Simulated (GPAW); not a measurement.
Runs of GPAW 26.7.0 on CoO. Symmetry: I4/mmm, No. 139, tetragonal system. The conventional cell has a = 3.016 Å, b = 3.016 Å, c = 4.215 Å, α = 90.00°, β = 90.00°, γ = 90.00°. Around Co (site symmetry 4/mmm) lie 6 O at 2.11 to 2.13 Å. O (site symmetry 4/mmm) has 6 Co at 2.11 to 2.13 Å as nearest neighbours. 

| task | level | potentials or basis | spin | U | fixed moment (μB) | cell | smearing | optimizer | fmax | max steps | convergence | gap on the mesh (eV) | pressure (GPa) | moment (μB) | relaxed volume (Å³/atom) |
| --- | --- | --- | --- | --- | --- | --- | --- | --- | --- | --- | --- | --- | --- | --- | --- |
| single point | LDA+U | the program's PAW data sets (release 1.2.1) made for this functional, pw | collinear, ferromagnetic start | Co d U = 3 eV | - | as given | gaussian 0.05 eV | - | - | - | - | none | (c) | (a) | - |
| relaxation of cell and atoms | PBEsol | PAW data sets generated in the run's folder for this functional, pw | collinear, ferromagnetic start | - | - | relaxed | fermi-dirac 0.05 eV | BFGS | 0.02 eV/Å | 60 | density=1e-05 forces=0.0001 | none | -0.2 | 2.76 | (b) |
| relaxation of cell and atoms | PBEsol+D4 | PAW data sets generated in the run's folder for this functional, pw | collinear, ferromagnetic start | - | - | relaxed | fermi-dirac 0.05 eV | BFGS | 0.02 eV/Å | 60 | density=1e-05 forces=0.0001 | none | 0.2 | 2.74 | 9.01 |
| relaxation of cell and atoms | PBEsol+D3(BJ) | PAW data sets generated in the run's folder for this functional, pw | collinear, ferromagnetic start | - | - | relaxed | fermi-dirac 0.05 eV | BFGS | 0.02 eV/Å | 60 | density=1e-05 forces=0.0001 | none | 0.2 | 2.73 | 8.94 |
| single point | LDA+U | the program's PAW data sets (release 1.2.1) made for this functional, pw | collinear, zero start | Co d U = 3 eV | 0.0 | as given | gaussian 0.05 eV | - | - | - | - | - | -33.8 | 0.00 | - |

Alike in all rows: k mesh 9 × 9 × 9; cutoff (eV) 800.

Estimate the missing entries.

(a) 3.00; (b) 9.12; (c) -13.4.

Caveats: a cell with one magnetic atom can't hold antiferromagnetic order, which such compounds often take (some runs); each step starts from the last one's moments, so a moment once lost doesn't come back (some runs); the real-space grid changes only in steps as the cell moves (some runs); semilocal functionals often make such compounds metallic where correlation or magnetic order opens a gap, which also shifts bond lengths (some runs); pairwise dispersion overbinds metals, which lowers pressure and volume (some runs); the run has no moments, though such compounds are often magnetic (some runs); a magnetic state may lie lower (some runs).

A gap of «none» marks a metal or a gap under the smearing width.

Runs at the PBE level aren't shown here.

Wall-clock times with 2 atoms in the input: LDA+U single point (2 runs), 47 s each; PBEsol cell relaxation, 4 min; PBEsol+D3(BJ) cell relaxation, 6 min; PBEsol+D4 cell relaxation, 8.7 min. They ran on one thread of Arm Neoverse V1 or Arm Neoverse V2. The times give a sense of scale, and aren't a controlled comparison. The hosts were shared with other jobs, which can slow a run.
